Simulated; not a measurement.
The cell is a 5-atom cell of BaBiO₂Cl (I4mm) from a materials database; cell and atoms were relaxed with r2SCAN+rVV10. The symmetry is I4mm (No. 107, tetragonal); conventional cell a = 4.008 Å, c = 13.133 Å, 21.10 Å³ an atom. Ba has 4 O at 2.59 Å and 4 Cl at 3.27 Å; Bi has 4 O at 2.22 Å; Cl has 4 Ba at 3.27 Å; O has 2 Bi at 2.22 Å and 2 Ba at 2.59 Å.

4 runs of a plane-wave code on this cell differ in the functional (and in the settings that go with it). Levels are in eV from each run's valence top; v1 is the last filled band, c1 the first empty one.

Run A, mean stress -2.9 GPa (compression positive):

| point | v4 | v3 | v2 | v1 | c1 | c2 |
| --- | --- | --- | --- | --- | --- | --- |
| Γ | -1.58 | -0.90 | -0.60 | -0.60 | 1.81 | 4.67 |
| X | -1.90 | -1.67 | -0.78 | 0.00 | 4.34 | 4.38 |
| P | -1.87 | -1.65 | -0.78 | 0.00 | 4.36 | 4.36 |

Run B, mean stress +0.5 GPa (compression positive):

| point | v4 | v3 | v2 | v1 | c1 | c2 |
| --- | --- | --- | --- | --- | --- | --- |
| Γ | -1.63 | -0.80 | -0.68 | -0.68 | 3.15 | 6.26 |
| X | -1.73 | -1.72 | -0.54 | -0.13 | 5.87 | 5.89 |
| P | -1.94 | -1.57 | -0.54 | -0.13 | 5.88 | 5.88 |

Run C, mean stress +0.8 GPa (compression positive):

| point | v4 | v3 | v2 | v1 | c1 | c2 |
| --- | --- | --- | --- | --- | --- | --- |
| Γ | -1.60 | -0.79 | -0.65 | -0.65 | 3.58 | 6.67 |
| X | -1.74 | -1.71 | -0.54 | -0.09 | 6.29 | 6.31 |
| P | -1.91 | -1.57 | -0.54 | -0.09 | 6.30 | 6.30 |

Run D, mean stress +0.4 GPa (compression positive):

| point | v4 | v3 | v2 | v1 | c1 | c2 |
| --- | --- | --- | --- | --- | --- | --- |
| Γ | -1.65 | -0.82 | -0.70 | -0.70 | 3.86 | 6.98 |
| X | -1.76 | -1.74 | -0.55 | -0.15 | 6.60 | 6.62 |
| P | -1.96 | -1.59 | -0.55 | -0.15 | 6.61 | 6.61 |

**Question.** Match the runs to LDA, HSE06, DDH-PBE0, PBE0.

**Answer.** A is LDA, B is HSE06, C is DDH-PBE0, D is PBE0. In order of the gap: LDA 1.69, HSE06 2.99, DDH-PBE0 3.41, PBE0 3.69 eV.

No spin polarisation and no zero-point or thermal motion.

Spin-orbit coupling is left out; in compounds of Pb, Bi, Tl or Hg it can lower a gap by up to about 1 eV, split its edges or invert the bands.

The program warns that its thresholds are loose for a hybrid's stress.

Time and hardware: 8 timed runs behind this (inputs of 5 atoms) took 10 s to 5.3 min of wall time each (median 1.8 min), on 4 threads of Arm Neoverse V1. For example: LDA single point, 10 s; PBE band structure, 12 s; r2SCAN+rVV10 relaxation, 89 s; HSE06 single point, 4.7 min; PBE0 single point, 5.2 min. Launch command: `dft run input.yaml --threads 4 --pin off --max-ram 5529MiB --backend cpu --events-out ev --progress --plain --runs-dir out`. Each time covers all that its run computed. The hosts were shared with other jobs. The program was a development build.
